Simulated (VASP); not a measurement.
# Ca3SnO (Pm-3m) in VASP: further runs

Aim: see how the results for Ca3SnO move with the level of theory and the settings. Levels: PBE, PBEsol. Tasks: relaxation of cell and atoms.

All numbers are computed with VASP 6.6.1; they aren't measurements. Logs are shortened: lines on timing, memory, paths and dates and some standing lists are left out, and cuts for length are marked.

## (1) Starting point

It takes space group Pm-3m (No. 221, cubic). The conventional cell has a = 4.834 Å, b = 4.834 Å, c = 4.834 Å, α = 90.00°, β = 90.00°, γ = 90.00°. Ca (site symmetry 4/mmm) is surrounded by 2 O at 2.42 Å. Sn (site symmetry m-3m) is surrounded by 12 Ca at 3.42 Å. Around O (site symmetry m-3m) lie 6 Ca at 2.42 Å.

## (2) Relaxation of cell and atoms, PBE

Contents of INCAR:

```
PREC = Accurate ; ENCUT = 600
EDIFF = 1E-6 ; ISMEAR = 0
SIGMA = 0.03 ; LREAL = F
LASPH = T ; NELM = 80
ALGO = Normal ; ISIF = 3
LWAVE = F ; LCHARG = F
GGA = PE ; IBRION = 2
NSW = 90 ; EDIFFG = -0.01
```

Contents of KPOINTS:

```
Automatic mesh
0
Gamma
  8 8 8
```

Contents of POSCAR:

```
Ca3SnO
1.0
    4.8340000000      0.0000000000      0.0000000000
    0.0000000000      4.8340000000      0.0000000000
    0.0000000000      0.0000000000      4.8340000000
Ca Sn O
3 1 1
Direct
    0.0000000000      0.5000000000      0.5000000000
    0.5000000000      0.0000000000      0.5000000000
    0.5000000000      0.5000000000      0.0000000000
    0.0000000000      0.0000000000      0.0000000000
    0.5000000000      0.5000000000      0.5000000000
```

Potentials or basis: VASP PAW PBE potentials, release 64 (Ca_sv, Sn_d, O).

The run is started by

```
> cat potpaw_PBE.64/Ca_sv/POTCAR potpaw_PBE.64/Sn_d/POTCAR potpaw_PBE.64/O/POTCAR > POTCAR
> mpirun -np 1 vasp_std > vasp.out
```

OUTCAR:

```text
PREC = Accurate
   ENCUT = 600
   EDIFF = 1E-6
   ISMEAR = 0
   LREAL = F
   LASPH = T
   NELM = 80
   ISIF = 3
   GGA = PE
   IBRION = 2
   NSW = 90
   EDIFFG = -0.01

 ion  position               nearest neighbor table
   1  0.000  0.500  0.500-   5 2.42   5 2.42   4 3.42   4 3.42   4 3.42   4 3.42
   2  0.500  0.000  0.500-   5 2.42   5 2.42   4 3.42   4 3.42   4 3.42   4 3.42
   3  0.500  0.500  0.000-   5 2.42   5 2.42   4 3.42   4 3.42   4 3.42   4 3.42
   4  0.000  0.000  0.000-   1 3.42   2 3.42   3 3.42   1 3.42   2 3.42   1 3.42   3 3.42   1 3.42
                             2 3.42   3 3.42   2 3.42   3 3.42
   5  0.500  0.500  0.500-   1 2.42   2 2.42   3 2.42   3 2.42   2 2.42   1 2.42

  LATTYP: Found a simple cubic cell.
 ALAT       =     4.8340000000

  Lattice vectors:

 A1 = (   4.8340000000,   0.0000000000,   0.0000000000)
 A2 = (   0.0000000000,   4.8340000000,   0.0000000000)
 A3 = (   0.0000000000,   0.0000000000,   4.8340000000)

Analysis of symmetry for initial positions (statically):
=====================================================================
 Subroutine PRICEL returns:
 Original cell was already a primitive cell.

 Routine SETGRP: Setting up the symmetry group for a
 simple cubic supercell.

 Subroutine GETGRP returns: Found 48 space group operations
 (whereof 48 operations were pure point group operations)
 out of a pool of 48 trial point group operations.

The static configuration has the point symmetry O_h .

Analysis of symmetry for dynamics (positions and initial velocities):
=====================================================================
 Subroutine PRICEL returns:
 Original cell was already a primitive cell.

 Routine SETGRP: Setting up the symmetry group for a
 simple cubic supercell.

 Subroutine GETGRP returns: Found 48 space group operations
 (whereof 48 operations were pure point group operations)
 out of a pool of 48 trial point group operations.

The dynamic configuration has the point symmetry O_h .

 Subroutine INISYM returns: Found 48 space group operations
 (whereof 48 operations are pure point group operations),
 and found     1 'primitive' translations

----------------------------------------------------------------------------------------

                                     Primitive cell

  volume of cell :     112.9588

  direct lattice vectors                    reciprocal lattice vectors
     4.834000000  0.000000000  0.000000000     0.206868018  0.000000000  0.000000000
     0.000000000  4.834000000  0.000000000     0.000000000  0.206868018  0.000000000
     0.000000000  0.000000000  4.834000000     0.000000000  0.000000000  0.206868018

  length of vectors
     4.834000000  4.834000000  4.834000000     0.206868018  0.206868018  0.206868018

  position of ions in fractional coordinates (direct lattice)
     0.000000000  0.500000000  0.500000000
     0.500000000  0.000000000  0.500000000
     0.500000000  0.500000000  0.000000000
     0.000000000  0.000000000  0.000000000
     0.500000000  0.500000000  0.500000000

  ion indices of the primitive-cell ions
   primitive index   ion index
                 1           1
                 2           2
                 3           3
                 4           4
                 5           5

----------------------------------------------------------------------------------------

 KPOINTS: Automatic mesh

Automatic generation of k-mesh.
 Grid dimensions read from file:
[... 72 lines left out ...]
   ISYM   =      2    0-nonsym 1-usesym 2-fastsym
   POTIM  = 0.5000    time-step for ionic-motion
   TEBEG  =    0.0;   TEEND  =   0.0 temperature during run
   PSTRESS=    0.0 pullay stress
   NELECT =      50.0000    total number of electrons
   NUPDOWN=      -1.0000    fix difference up-down
   EMIN   =  10.00;   EMAX   =-10.00  energy-range for DOS
   EFERMI =   0.00;   METHOD = LEGACY
   ISMEAR =     0;   SIGMA  =   0.03  broadening in eV -4-tet -1-fermi 0-gaus
   EFERMI_NEDOS =   21; number of points for ismear=-14 and -15
   IALGO  =     38    algorithm
   IMIX   =      4    mixing-type and parameters
     AMIX     =   0.40;   BMIX     =  1.00
     AMIX_MAG =   1.60;   BMIX_MAG =  1.00
  volume/ion in A,a.u.               =      22.59       152.46
  Fermi-wavevector in a.u.,A,eV,Ry     =   1.247646  2.357710 21.179122  1.556622
  Thomas-Fermi vector in A             =   2.381769
   LORBIT       =      0    0 simple, 1 ext, 2 COOP (PROOUT), +10 PAW based schemes
   GGA     = PE    functional components
   LHFCALC =     F    Hartree Fock is set to
   AEXX    =    0.0000 exact exchange contribution
   IVDW    =     0    specifies the selected vdW correction
   LEPSILON=     F    determine dielectric tensor
   LRPA    =     F    only Hartree local field effects (RPA)
 conjugate gradient relaxation of ions
 non-spin polarized calculation
 Gauss-broadening in eV      SIGMA  =   0.03
  energy-cutoff  :      600.00
  volume of cell :      112.96
 maximum number of plane-waves:      3840
 NGX is ok and might be reduce to    40
   NGX = 19   NGY = 19   NGZ = 19

--------------------------------------- Ionic step        1  -------------------------------------------

 number of electron      50.0000006 magnetization

 Free energy of the ion-electron system (eV)
  ---------------------------------------------------
  ext. energy  EPLUGINS =         0.00000000
  ---------------------------------------------------
  free energy    TOTEN  =       -22.72752118 eV

  energy without entropy =      -22.72738009  energy(sigma->0) =      -22.72745063

------------------------ aborting loop because EDIFF is reached ----------------------------------------

  FORCE on cell =-STRESS in cart. coord.  units (eV):
  Direction    XX          YY          ZZ          XY          YZ          ZX
  --------------------------------------------------------------------------------------
  -------------------------------------------------------------------------------------
  Total        0.3576184      0.3576184      0.3576184      0.0000000      0.0000000      0.0000000
  in kB        5.0723653      5.0723653      5.0723653      0.0000000      0.0000000      0.0000000
  external PRESSURE =       5.0723653 kB  Pullay stress =       0.0000000 kB

 VOLUME and BASIS-vectors are now :
 -----------------------------------------------------------------------------
  energy-cutoff  :      600.00
  volume of cell :      112.96
      direct lattice vectors                 reciprocal lattice vectors
     4.834000000  0.000000000  0.000000000     0.206868018  0.000000000  0.000000000
     0.000000000  4.834000000  0.000000000     0.000000000  0.206868018  0.000000000
     0.000000000  0.000000000  4.834000000     0.000000000  0.000000000  0.206868018

 POSITION                                       TOTAL-FORCE (eV/Angst)
 -----------------------------------------------------------------------------------
      0.00000      2.41700      2.41700         0.000000      0.000000      0.000000
      2.41700      0.00000      2.41700         0.000000      0.000000      0.000000
      2.41700      2.41700      0.00000         0.000000      0.000000      0.000000
      0.00000      0.00000      0.00000         0.000000      0.000000      0.000000
      2.41700      2.41700      2.41700         0.000000      0.000000      0.000000
 -----------------------------------------------------------------------------------
    total drift:                               -0.000000      0.000000     -0.000000

  FREE ENERGIE OF THE ION-ELECTRON SYSTEM (eV)
  ---------------------------------------------------
  free  energy   TOTEN  =       -22.7275211795 eV

  energy  without entropy=      -22.7273800894  energy(sigma->0) =      -22.72745063

--------------------------------------- Ionic step        2  -------------------------------------------

 number of electron      50.0000001 magnetization

 Free energy of the ion-electron system (eV)
  ---------------------------------------------------
  ext. energy  EPLUGINS =         0.00000000
  ---------------------------------------------------
  free energy    TOTEN  =       -22.72916388 eV

  energy without entropy =      -22.72903338  energy(sigma->0) =      -22.72909863

 E-fermi :   5.1181     XC(G=0):  -9.6106

 val. band max:        5.0388085870   @ k =   0.0000   0.0000   0.0000
 cond. band min:       5.1345425640   @ k =   0.0000   0.0000   0.0000
 fundamental gap:      0.0957339770
 Fermi energy:         5.1180991556

 k-point     1 :       0.0000    0.0000    0.0000
  band No.  band energies     occupation
      1     -36.3204      2.00000
      2     -36.2399      2.00000
      3     -36.2399      2.00000
      4     -17.5224      2.00000
      5     -17.5224      2.00000
      6     -17.5224      2.00000
[... 781 lines left out ...]
     29       7.1977      0.00000
     30       7.3823      0.00000

 [... further k-points ...]

------------------------ aborting loop because EDIFF is reached ----------------------------------------

  FORCE on cell =-STRESS in cart. coord.  units (eV):
  Direction    XX          YY          ZZ          XY          YZ          ZX
  --------------------------------------------------------------------------------------
  -------------------------------------------------------------------------------------
  Total       -0.0477501     -0.0477501     -0.0477501     -0.0000000     -0.0000000     -0.0000000
  in kB       -0.6703127     -0.6703127     -0.6703127     -0.0000000     -0.0000000     -0.0000000
  external PRESSURE =      -0.6703127 kB  Pullay stress =       0.0000000 kB

 VOLUME and BASIS-vectors are now :
 -----------------------------------------------------------------------------
  energy-cutoff  :      600.00
  volume of cell :      114.13
      direct lattice vectors                 reciprocal lattice vectors
     4.850679680  0.000000000  0.000000000     0.206156676 -0.000000000 -0.000000000
     0.000000000  4.850679680 -0.000000000    -0.000000000  0.206156676  0.000000000
     0.000000000  0.000000000  4.850679680    -0.000000000  0.000000000  0.206156676

 POSITION                                       TOTAL-FORCE (eV/Angst)
 -----------------------------------------------------------------------------------
      0.00000      2.42534      2.42534        -0.000000      0.000000      0.000000
      2.42534      0.00000      2.42534        -0.000000      0.000000      0.000000
      2.42534      2.42534     -0.00000         0.000000      0.000000      0.000000
      0.00000      0.00000      0.00000        -0.000000      0.000000      0.000000
      2.42534      2.42534      2.42534         0.000000      0.000000      0.000000
 -----------------------------------------------------------------------------------
    total drift:                               -0.000000      0.000000     -0.000000

  FREE ENERGIE OF THE ION-ELECTRON SYSTEM (eV)
  ---------------------------------------------------
  free  energy   TOTEN  =       -22.7291638764 eV

  energy  without entropy=      -22.7290333830  energy(sigma->0) =      -22.72909863

 reached required accuracy - stopping structural energy minimisation
```

Run time: 1.9 min. Hardware: 1 thread of Intel Xeon 6975P-C (Granite Rapids), shared host; peak memory 0.34 GiB.

What came out:

```yaml
Free_energy: -22.7292 eV
Relaxed_volume: 22.83 Å³/atom
Relaxed_cell: a = 4.851 Å, b = 4.851 Å, c = 4.851 Å, α = 90.00°, β = 90.00°, γ = 90.00°
Space_group_after_relaxing_to_0.05_Å: Pm-3m (No. 221)
Energy_gained_by_relaxing: 0.3 meV/atom
Ionic_steps: 2
Pressure_after_relaxing: -0.1 GPa
Band_gap_on_the_k_mesh: none (metal or under the smearing width)
```

The path:
```tsv
step	energy change (eV)	largest force (eV/Å)	pressure (GPa)	volume (Å³)
1	0.0000	0.0000	0.51	112.96
2	-0.0016	0.0000	-0.07	114.13
```

Final structure:
```xyz
5
Lattice="4.8507 0.0000 0.0000 0.0000 4.8507 0.0000 0.0000 0.0000 4.8507" Properties=species:S:1:pos:R:3 pbc="T T T"
Ca    0.0000    2.4253    2.4253
Ca    2.4253    0.0000    2.4253
Ca    2.4253    2.4253    0.0000
Sn    0.0000    0.0000    0.0000
O     2.4253    2.4253    2.4253
```

## (3) Relaxation of cell and atoms, PBE

This run uses another cell than the first one, of 22.83 Å³/atom, 1.010 times its volume.

Contents of INCAR:

```
PREC = Accurate ; ENCUT = 600
EDIFF = 1E-7 ; ISMEAR = 0
SIGMA = 0.03 ; LREAL = F
LASPH = T ; NELM = 80
ALGO = Normal ; ISIF = 3
LWAVE = F ; LCHARG = F
GGA = PE ; IBRION = 2
NSW = 90 ; EDIFFG = -0.005
```

KPOINTS is that of step 2.

Contents of POSCAR:

```
Ca3SnO                                  
1.0
    4.8506796800      0.0000000000      0.0000000000
    0.0000000000      4.8506796800     -0.0000000000
    0.0000000000      0.0000000000      4.8506796800
  Ca              Sn              O             
     3     1     1
Direct
     0.0000000000000000    0.5000000000000000    0.5000000000000000
     0.5000000000000000    0.0000000000000000    0.5000000000000000
     0.5000000000000000    0.5000000000000000    0.0000000000000000
     0.0000000000000000    0.0000000000000000    0.0000000000000000
     0.5000000000000000    0.5000000000000000    0.5000000000000000
```

Potentials or basis: VASP PAW PBE potentials, release 64 (Ca_sv, Sn_d, O).

The run is started by

```
> cat potpaw_PBE.64/Ca_sv/POTCAR potpaw_PBE.64/Sn_d/POTCAR potpaw_PBE.64/O/POTCAR > POTCAR
> mpirun -np 1 vasp_std > vasp.out
```

It took 1.7 min on 1 thread of Intel Xeon 6975P-C (Granite Rapids), shared host; peak memory 0.34 GiB.

It converged, with:

| Item | Value |
| --- | --- |
| Free energy | -22.7297 eV |
| Relaxed volume | 22.80 Å³/atom |
| Relaxed cell | a = 4.849 Å, b = 4.849 Å, c = 4.849 Å, α = 90.00°, β = 90.00°, γ = 90.00° |
| Space group after relaxing (to 0.05 Å) | Pm-3m (No. 221) |
| Energy gained by relaxing | 0.0 meV/atom |
| Ionic steps | 2 |
| Pressure after relaxing | 0.0 GPa |
| Band gap on the k mesh | none (metal or under the smearing width) |

Final structure:
```
CELL_PARAMETERS angstrom
4.84868 0.00000 0.00000
0.00000 4.84868 0.00000
0.00000 0.00000 4.84868
ATOMIC_POSITIONS crystal
Ca 0.00000 0.50000 0.50000
Ca 0.50000 0.00000 0.50000
Ca 0.50000 0.50000 0.00000
Sn 0.00000 0.00000 0.00000
O 0.50000 0.50000 0.50000
```

Levels at points of the mesh, in eV from the Fermi level:
| k point | band 21 | band 22 | band 23 | band 24 | band 25 | band 26 | band 27 | band 28 | band 29 | band 30 |
| --- | --- | --- | --- | --- | --- | --- | --- | --- | --- | --- |
| (0.00, 0.00, 0.00) | -4.10 | -4.10 | -0.08 | -0.08 | 0.02 | 0.02 | 0.02 | 0.75 | 0.75 | 0.75 |
| (0.50, 0.00, 0.00) | -4.20 | -4.20 | -3.24 | -0.89 | -0.89 | 0.99 | 1.22 | 2.27 | 2.53 | 2.65 |
| (0.50, 0.50, 0.00) | -5.20 | -4.32 | -2.29 | -2.29 | -1.01 | 1.39 | 1.99 | 1.99 | 2.17 | 2.17 |
| (0.50, 0.50, 0.50) | -5.24 | -5.24 | -1.65 | -1.65 | -1.65 | 0.94 | 0.94 | 0.94 | 2.61 | 2.61 |

## (4) Relaxation of cell and atoms, PBE

Contents of INCAR:

```
PREC = Accurate ; ENCUT = 300
EDIFF = 1E-6 ; ISMEAR = 0
SIGMA = 0.03 ; LREAL = F
LASPH = T ; NELM = 80
ALGO = Normal ; ISIF = 3
LWAVE = F ; LCHARG = F
GGA = PE ; IBRION = 2
NSW = 90 ; EDIFFG = -0.01
```

Contents of KPOINTS:

```
regular mesh
0
Gamma
  4 4 4
```

Contents of POSCAR:

```
Ca3SnO
1.0
    4.8340000000      0.0000000000      0.0000000000
    0.0000000000      4.8340000000      0.0000000000
    0.0000000000      0.0000000000      4.8340000000
Ca Sn O
3 1 1
Direct
    0.0000000000      0.5000000000      0.5000000000
    0.5000000000      0.0000000000      0.5000000000
    0.5000000000      0.5000000000      0.0000000000
    0.0000000000      0.0000000000      0.0000000000
    0.5000000000      0.5000000000      0.5000000000
```

Potentials or basis: VASP PAW PBE potentials, release 64 (Ca_sv, Sn_d, O_s).

The run is started by

```
> cat potpaw_PBE.64/Ca_sv/POTCAR potpaw_PBE.64/Sn_d/POTCAR potpaw_PBE.64/O_s/POTCAR > POTCAR
> mpirun -np 1 vasp_std > vasp.out
```

Wall time 28 s (1 thread of AMD EPYC 7R43 (Zen 3), shared host); peak memory 0.12 GiB.

The run converged, but some of its settings lie outside the range that counts as converged, so its numbers aren't taken as properties of the crystal.

Results:

| Quantity | Value |
| --- | --- |
| Free energy | -22.6948 eV |
| Band gap on the k mesh | none (metal or under the smearing width) |

Caveat: the cutoff is under 1.25 times the usual one of these potentials, so pressure, stress and relaxed cells hold a basis-set (Pulay) error; the relaxation stopped at its first step, so nothing moved.

## (5) Relaxation of cell and atoms, PBE

Contents of INCAR:

```
PREC = Accurate ; ENCUT = 300
EDIFF = 1E-7 ; ISMEAR = 0
SIGMA = 0.03 ; LREAL = F
LASPH = T ; NELM = 80
ALGO = Normal ; ISIF = 3
LWAVE = F ; LCHARG = F
GGA = PE ; IBRION = 2
NSW = 90 ; EDIFFG = -0.005
```

KPOINTS is that of step 4.

Contents of POSCAR:

```
Ca3SnO                                  
1.0
    4.8340000000      0.0000000000      0.0000000000
    0.0000000000      4.8340000000      0.0000000000
    0.0000000000      0.0000000000      4.8340000000
  Ca              Sn              O             
     3     1     1
Direct
     0.0000000000000000    0.5000000000000000    0.5000000000000000
     0.5000000000000000    0.0000000000000000    0.5000000000000000
     0.5000000000000000    0.5000000000000000    0.0000000000000000
     0.0000000000000000    0.0000000000000000    0.0000000000000000
     0.5000000000000000    0.5000000000000000    0.5000000000000000
```

The run is started by

```
> cat potpaw_PBE.64/Ca_sv/POTCAR potpaw_PBE.64/Sn_d/POTCAR potpaw_PBE.64/O_s/POTCAR > POTCAR
> mpirun -np 1 vasp_std > vasp.out
```

It took 30 s on 1 thread of AMD EPYC 7R43 (Zen 3), shared host; peak memory 0.12 GiB.

The run converged, but some of its settings lie outside the range that counts as converged, so its numbers aren't taken as properties of the crystal.

Results:

* Free energy: -22.6948 eV
* Band gap on the k mesh: none (metal or under the smearing width)

Caveat: the cutoff is under 1.25 times the usual one of these potentials, so pressure, stress and relaxed cells hold a basis-set (Pulay) error; the relaxation stopped at its first step, so nothing moved.

[end of part 1 of 2]
